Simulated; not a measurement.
## TiRu under changes of volume

One of the cells (14.425 Å³/atom); the others are scaled copies at fixed shape and fractional positions:

```
Ru Ti
1.0
     3.06700    0.00000    0.00000
     0.00000    3.06700    0.00000
     0.00000    0.00000    3.06700
Ru Ti
1 1
Direct
  0.00000 0.00000 0.00000
  0.50000 0.50000 0.50000
```

* Program: an electronic-structure code
* Functional: PBE
* Potentials or basis: all-electron LAPW, scalar-relativistic
* Cutoff: 290 eV (chosen from the basis error)
* Basis error allowed: 0.0005 eV/atom
* k mesh: 9 × 9 × 9
* Occupations: fermi-dirac, width 0.05 eV
* Spin: no spin polarisation

| volume (Å³/atom) | energy over the lowest point (meV/atom) | pressure (GPa) |
| --- | --- | --- |
| 13.559 | 60.54 | 19.3 |
| 13.848 | ? | ? |
| 14.136 | 11.77 | 8.0 |
| 14.425 | 1.73 | 3.2 |
| 14.713 | 0.00 | -1.2 |
| 15.002 | 5.73 | -5.1 |
| 15.290 | 18.18 | -8.6 |

**Question.** What does the run at 13.848 Å³/atom give?

**Answer.** Energy over the lowest point 31.03 meV/atom; pressure 13.4 GPa.

Worked out: A Birch-Murnaghan fit of order 3 (a polynomial in V^(-2/3)) to the other rows has its minimum at 14.63 Å³/atom with B0 = V·E''(V) = 216 GPa and B' = 4.3. It gives 30.99 meV/atom at 13.848 Å³/atom, against the run's 31.03, and -dE/dV = 13.4 GPa, against 13.4.

Energies are extrapolated to zero smearing.

The runs don't all hold the same shells in valence.

Cost: 7 timed runs behind this (PBE single point; inputs of 2 atoms) needed 22 to 29 s of wall time each (median 27 s), on one thread of Intel Xeon at 2.5 GHz (Skylake/Cascade Lake). Launch command: `dft run input.yaml --threads 1 --pin off --max-ram 3072MiB --backend cpu --events-out ev --progress --plain --runs-dir out`. The hosts were shared with other jobs. The program was a development build.
